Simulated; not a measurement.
**InP: the effect of functional**

The system is InP.

```
In P
1.0
     4.11178    0.00000    0.00000
    -2.05589    3.56090    0.00000
     0.00000    0.00000    6.74755
In P
2 2
Direct
  0.33333 0.66667 0.00020
  0.66667 0.33333 0.50020
  0.33333 0.66667 0.37480
  0.66667 0.33333 0.87480
```

Measurements of this composition are mostly on another form, of space group No. 216.

The cell isn't the ideal one: volume scaled by 0.96.

Alike in all runs:

| Item | Value |
| --- | --- |
| Program | unnamed code |
| Task | single point |
| Potentials or basis | all-electron LAPW, scalar-relativistic |
| Basis error allowed | 0.002 eV/atom |
| k mesh | 7 × 7 × 4 |
| Occupations | fermi-dirac, width 0.05 eV |
| Spin | no spin polarisation |

```csv
functional,cutoff,gap on the mesh (eV),pressure (GPa)
LDA,229 eV (chosen from the basis error),0.65,0.0
PBEsol,228 eV (chosen from the basis error),0.78,1.9
r2SCAN,228 eV (chosen from the basis error),?,?
```

Task: What does the run with functional r2SCAN give?

Result: gap on the mesh 1.35 eV; pressure 3.2 GPa.

Caveats: spin-orbit coupling is left out, which moves the levels of the heavy elements; an odd mesh through Γ misses points on the zone boundary, where band edges often lie (some runs).

Wall-clock times with 4 atoms in the input: LDA single point, 20 s; PBEsol single point, 22 s; r2SCAN single point, 23 s. They ran on 2 threads of Arm Neoverse V1. Each time covers all that its run computed. The hosts were shared, so the times are rough. The program was a development build.
